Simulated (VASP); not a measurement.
Wanted: the native input for a VASP 6.6.1 run.

* Task: single point
* Functional: PBE
* Potentials or basis: VASP PAW PBE potentials, release 54 (Ti_sv, Al, C)
* Cutoff: 520 eV
* k mesh: 7 × 7 × 7
* Occupations: gaussian, width 0.02 eV
* Spin: no spin polarisation
* Further INCAR settings: ALGO = Fast; EDIFF = 1e-06

The structure of Ti3AlC lies in POSCAR:

```
Ti3AlC
1.0
    4.1699373300      0.0000000000      0.0000000000
    0.0000000000      4.1699373300      0.0000000000
    0.0000000000      0.0000000000      4.1699373300
Ti Al C
3 1 1
Direct
    0.0000000000      0.5000000000      0.5000000000
    0.5000000000      0.0000000000      0.5000000000
    0.5000000000      0.5000000000      0.0000000000
    0.0000000000      0.0000000000      0.0000000000
    0.5000000000      0.5000000000      0.5000000000
```

The cell comes from a database or a generator and needn't be the stable form of this composition.

One way to write it, as run:

INCAR

```
PREC     = Accurate       # precision mode
ENCUT    = 520            # plane-wave cutoff, eV
EDIFF    = 1E-6           # SCF threshold, eV
ISMEAR   = 0              # smearing method
SIGMA    = 0.02           # smearing width, eV
LREAL    = False          # projectors in reciprocal space
LASPH    = True           # aspherical terms in the spheres
NELM     = 80             # most SCF steps
ALGO     = Fast           # electronic algorithm
ISIF     = 2              # what is computed and relaxed
LWAVE    = False          # write WAVECAR
LCHARG   = False          # write CHGCAR
GGA      = PE             # functional
```

KPOINTS

```
Automatic mesh
0
Gamma
  7 7 7
```

Potentials or basis: VASP PAW PBE potentials, release 54 (Ti_sv, Al, C).

The run is started by

```sh
$ cat potpaw_PBE.54/Ti_sv/POTCAR potpaw_PBE.54/Al/POTCAR potpaw_PBE.54/C/POTCAR > POTCAR
$ mpirun -np 1 vasp_std > vasp.out
```

Results of the run:

```
Pressure               : 1.0 GPa
Band gap on the k mesh : none (metal or under the smearing width)
```

Wall time 37 s on 1 thread of Intel(R) Xeon(R) 6975P-C (Granite Rapids) (shared host), peak memory 0.19 GiB.
